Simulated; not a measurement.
input.yaml

```yaml
crystal:
  lattice:
    - [1.4517562978, 0.8381718893, 4.5833638186]
    - [-1.4517562978, 0.8381718893, 4.5833638186]
    - [0.0, -1.6763437787, 4.5833638186]
  atoms:
    - { symbol: Li, position: [0.0, 0.0, 0.0] }
    - { symbol: H, position: [0.5, 0.5, 0.5] }
    - { symbol: F, position: [0.3971086767, 0.3971086767, 0.3971086767] }
    - { symbol: F, position: [0.6028913233, 0.6028913233, 0.6028913233] }
basis:
  ecutwfc: 420
kpoints:
  mp_grid: { grid: [9, 9, 9] }
hamiltonian:
  xc: pbe
scf:
  occupations: { method: gaussian, width: 0.02 }
output:
  forces: true
  stress: true
  eigenvalues: true
```

Launched with
```bash
dft run input.yaml --threads 1 --pin off --max-ram 1331MiB --backend cpu --events-out ev --progress --plain --runs-dir out
```

Level of theory: DFT PBE, scalar-relativistic, plane waves, PAW.

Part of what the program printed, abridged (final results; tables in files aren't shown):

```
SCF 1 converged in 6 iterations: F = -1839.590185 eV  dr2 = 1.31e-9
SCF converged after 6 iterations
Free energy (F): -1839.590185 eV
Harris-Foulkes:  -1839.590185 eV  (|F-HF|=2.22e-9)
Internal energy: -1839.590185 eV  (E = F + TS)
E sigma→0 (E₀):  -1839.590185 eV
Fermi energy:    2.015855 eV
--- Per-component energies (eV) ---
  E_band       = -192.423900
  E_kinetic    = 446.525688
  E_local      = -1445.992440  (includes V_loc(G=0)·N_el)
  E_nonlocal   = 114.824491
  E_hartree    = 533.463897
  E_xc         = -179.072256
  E_vxc        = -229.718151  (∫ρ·V_xc dr)
  E_paw        = -422.271627  (= ΣΔE_a)
  E_vpaw       = -144.995668  (= ΣTr[D̂ρ^β])
  E_aug_tail   = 0.003500  (compensation charges beyond the density's cutoff)
  E_ewald      = -887.071438
  E_smearing   =  0.000000  (= −TS)
--- Forces (eV/Å), atoms counted from 1 ---
  atom   1  Li     0.00000000     0.00000000     0.00000000
  atom   2  H      0.00000000     0.00000000     0.00000000
  atom   3  F      0.00000000     0.00000000     4.50862075
  atom   4  F      0.00000000     0.00000000    -4.50862075
--- Stress (GPa, compression-positive) ---
       11.737530       0.000000       0.000000
        0.000000      11.737530       0.000000
        0.000000       0.000000     -28.439191
  P = ⅓ Tr σ = -1.6547 GPa (-16.547 kbar)
--- Band table (eV; the first three rows and the last of 85) ---
  k-point 0: bands = ["-40.7837", "-21.3177", "-20.3193", "-5.5180", "-1.2852", "-1.2852", "-1.2131", "-0.9316", "-0.9316", "4.8405", "12.1880", "13.4831", "19.3646"]
  k-point 1: bands = ["-40.7784", "-21.2762", "-20.3086", "-5.4337", "-1.7784", "-1.4039", "-1.1405", "-1.0040", "-0.9107", "5.0938", "12.5829", "13.5379", "18.4687"]
  k-point 2: bands = ["-40.7650", "-21.1639", "-20.2872", "-5.2261", "-2.4613", "-1.6420", "-1.5754", "-1.0262", "-0.9161", "5.7082", "13.2594", "13.8412", "16.7338"]
  k-point 84: bands = ["-40.7783", "-21.0262", "-20.6093", "-4.2763", "-2.9899", "-1.5897", "-1.4803", "-0.9607", "-0.8253", "6.1975", "11.9874", "12.5420", "19.1032"]
```

The run converged.

Run time: the PBE single point behind this (4 atoms in its input) took 2.3 s of wall time on one thread (processor not recorded). The program was a development build.
